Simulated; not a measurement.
Here is a calculation.

The input input.yaml:

```yaml
crystal:
  lattice:
    - [3.798949, 0.0, 0.0]
    - [0.0, 1.806697, 2.139481]
    - [0.0, -1.806697, 2.139481]
  atoms:
    - { symbol: Ti, position: [0.0, 0.044836, 0.044836] }
    - { symbol: Si, position: [0.5, 0.556664, 0.556664] }
hamiltonian:
  xc: pbe
  pseudopotentials: { kind: paw }
kpoints:
  mp_grid: { grid: [7, 10, 10] }
scf:
  occupations: { method: gaussian, width: 0.013 }
output:
  forces: true
  stress: true
  eigenvalues: true
```

Potentials or basis: built-in PAW.

Launch:

```sh
$ dft run input.yaml --threads 2 --pin off --max-ram 5632MiB --backend cpu --events-out ev --progress --plain --runs-dir out
```

(1) What does it give for the largest force?

(2) Estimate the pressure.

Results:

(1) 0.046 eV/Å.

(2) -0.1 GPa.

Time and hardware: the PBE single point behind this (2 atoms in its input) took 2.6 s of wall time on 2 threads of Arm Neoverse V1, with a peak memory of 0.34 GiB. The host was shared, and the program was a development build.
